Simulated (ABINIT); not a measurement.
Here is an ABINIT 10.8.3 (patched build) calculation.

Contents of run.abi:

```
pp_dirpath "./"
pseudos "Ca.GGA_PBE-JTH.xml, F.GGA_PBE-JTH.xml"

acell 3.8622172388 3.8622172388 3.8622172388 Angstrom
rprim
     0.0000000000     0.7071067812     0.7071067812
     0.7071067812     0.0000000000     0.7071067812
     0.7071067812     0.7071067812     0.0000000000
ntypat 2
znucl 20 9
natom 3
typat 1 2 2
xcart
     0.0000000000     0.0000000000     0.0000000000
     7.7412630695     7.7412630695     7.7412630695
     2.5804210232     2.5804210232     2.5804210232

ecut 23.0
pawecutdg 45.0

kptopt 1
ngkpt 6 6 6
nshiftk 1
shiftk 0.0 0.0 0.0

ixc -116133

nband 16
occopt 3
tsmear 0.05 eV

nstep 100
tolvrs 1.0e-9

iomode 3
prtwf 0
prtden 0
prteig 0
prtebands 0
enunit 2
```

Potentials or basis: JTH PAW PBE v2.0.

Run with:

```bash
$ abinit run.abi > log 2>&1
```

Question: Predict the band gap on the k mesh.

Answer: 7.10 eV, indirect (least direct gap 7.36 eV).

Question: What does it give for the pressure?

Answer: -2.1 GPa.

Caveat: the PAW data sets were made with another functional, which shifts forces and pressure a little. As with any semilocal functional, this PBEsol gap is likely too small.

The PBEsol single point behind this (3 atoms in its input) took 29 s of wall time on one thread of Arm Neoverse N1. The host was shared, so the time is rough.
